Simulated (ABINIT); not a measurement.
Runs of ABINIT 10.8.3 (patched build) on NbC (Niobocarbide). It takes space group Fm-3m (No. 225, cubic). Conventional cell: a = 4.469 Å, b = 4.469 Å, c = 4.469 Å, α = 90.00°, β = 90.00°, γ = 90.00°. Nb (site symmetry m-3m) has 6 C at 2.23 Å as nearest neighbours. C (site symmetry m-3m) is surrounded by 6 Nb at 2.23 Å. 

| level | dispersion computed by | V0 of scaled cells (Å³/atom) | B0 (GPa) |
| --- | --- | --- | --- |
| PBE+D3 | - | (b) | 312 |
| BP86+D2 | - | 11.28 | 295 |
| RPBE | - | 11.41 | 288 |
| BP86 | - | 11.33 | (a) |
| revPBE+D4 | dftd4 4.3.1 | 11.00 | 311 |

Alike in all rows: task equation of state; potentials or basis JTH PAW PBE v2.0; no spin polarisation; cell as given; k mesh 10 × 10 × 10; cutoff (eV) 544; smearing fermi-dirac 0.05 eV.

Problem. Fill in the values left out.

Solution. (a) 294; (b) 11.08.

Caveats: pressures at fixed basis lie under the slope of the energies; the PAW data sets were made with another functional, which shifts forces and pressure a little (some runs).

Timing: 5 timed runs behind this (inputs of 2 atoms) needed 74 s to 1.7 min of wall time each (median 83 s), on one thread of Arm Neoverse V2. The hosts were shared, so the times are rough.
